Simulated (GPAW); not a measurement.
The system is InAs.

```
In As
1.0
     0.00000    3.01800    3.01800
     3.01800    0.00000    3.01800
     3.01800    3.01800    0.00000
In As
1 1
Cartesian
  0.0000 0.0000 0.0000
  4.5270 4.5270 4.5270
```

| Quantity | Value |
| --- | --- |
| Program | GPAW 26.7.0 |
| Task | relaxation of cell and atoms |
| Functional | RPBE |
| Dispersion | D3(BJ) |
| Potentials or basis | the program's PAW data sets (release 1.2.1) made for this functional |
| Cutoff | 600 eV |
| Basis | pw |
| k mesh | 8 × 8 × 8 |
| Occupations | fermi-dirac, width 0.05 eV |
| Spin | no spin polarisation |

At the start: pressure -4.1 GPa; volume 27.49 Å³/atom.

Task: Where does the relaxation end?

Result: Over 11 steps the energy falls by 25.2 meV/atom and the volume is 25.55 Å³/atom (-7.0 %); space group F-43m (No. 216, to 0.05 Å).

Step by step:
```tsv
step	energy change (eV)	largest force (eV/Å)	pressure (GPa)	volume (Å³)
1	0.0000	0.0000	-4.14	54.98
2	-0.0140	0.0000	-3.60	54.39
3	-0.0342	0.0000	-2.50	53.33
4	-0.0487	0.0000	-0.89	51.96
5	-0.0478	0.0000	1.09	50.51
6	-0.0480	0.0000	1.04	50.54
7	-0.0484	0.0000	0.95	50.61
8	-0.0490	0.0000	0.81	50.70
9	-0.0495	0.0000	0.65	50.82
10	-0.0500	0.0000	0.45	50.95
11	-0.0504	0.0000	0.24	51.10
```

Final structure:
```cif
data_structure
_symmetry_space_group_name_H-M 'P 1'
_symmetry_Int_Tables_number 1
_cell_length_a 4.1654
_cell_length_b 4.1654
_cell_length_c 4.1654
_cell_angle_alpha 60.000
_cell_angle_beta 60.000
_cell_angle_gamma 60.000
_cell_volume 51.10
loop_
_atom_site_label
_atom_site_type_symbol
_atom_site_fract_x
_atom_site_fract_y
_atom_site_fract_z
_atom_site_occupancy
In1 In 0.00000 0.00000 0.00000 1
As1 As 0.75000 0.75000 0.75000 1
```

Caveat: the real-space grid changes only in steps as the cell moves.

The RPBE+D3(BJ) cell relaxation behind this (2 atoms in its input) took 2.5 min of wall time on one thread of Arm Neoverse V1. The host was shared with other jobs, which can slow a run.
